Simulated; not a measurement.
Runs of the program on SiO2. The structure is monoclinic, space group P2_1 (No. 4). The conventional cell has a = 5.187 Å, b = 8.465 Å, c = 5.227 Å, α = 90.00°, β = 119.22°, γ = 90.00°. Si (site symmetry 1) has 4 O at 1.61 to 1.62 Å as nearest neighbours. Around Si (site symmetry 1) lie 4 O at 1.61 to 1.62 Å. O (site symmetry 1) has 2 Si at 1.61 Å as nearest neighbours. Around O (site symmetry 1) lie 2 Si at 1.62 Å. O (site symmetry 1) is surrounded by 2 Si at 1.62 Å. Around O (site symmetry 1) lie 2 Si at 1.62 Å. The cell comes from a database or a generator and needn't be the stable form of this composition.

```csv
level,gap on the mesh (eV),pressure (GPa),relaxed volume (Å³/atom)
PBE,5.51,0.0,(b)
PBE+D3(BJ),5.66,0.0,(a)
PBE+D4,5.65,0.0,14.65
PBE+D3(BJ)-ATM,5.65,0.0,14.68
```

Alike in all rows: task relaxation of cell and atoms; potentials or basis built-in PAW; no spin polarisation; cell relaxed; k mesh 6 × 3 × 6; cutoff (eV) 420; smearing fermi-dirac 0.05 eV.

**Question.** Fill in the values left out.

**Answer.** (a) 14.61; (b) 15.73.

Caveats: odd divisions of the mesh miss points on the zone boundary, where band edges often lie, so the gap on the mesh can be too wide; the plane-wave basis is chosen anew once the cell has moved, so the energies of steps on either side of that aren't comparable.

A k mesh can miss the band edges.

Run times: 4 timed runs behind this (inputs of 12 atoms) took 3.9 to 4.4 min of wall time each, on 4 threads of Arm Neoverse V1. Of these: PBE cell relaxation, 3.9 min; PBE+D3(BJ) cell relaxation, 4.3 min; PBE+D4 cell relaxation, 4.3 min. The times give a sense of scale, and aren't a controlled comparison. The hosts were shared with other jobs. The program was a development build.
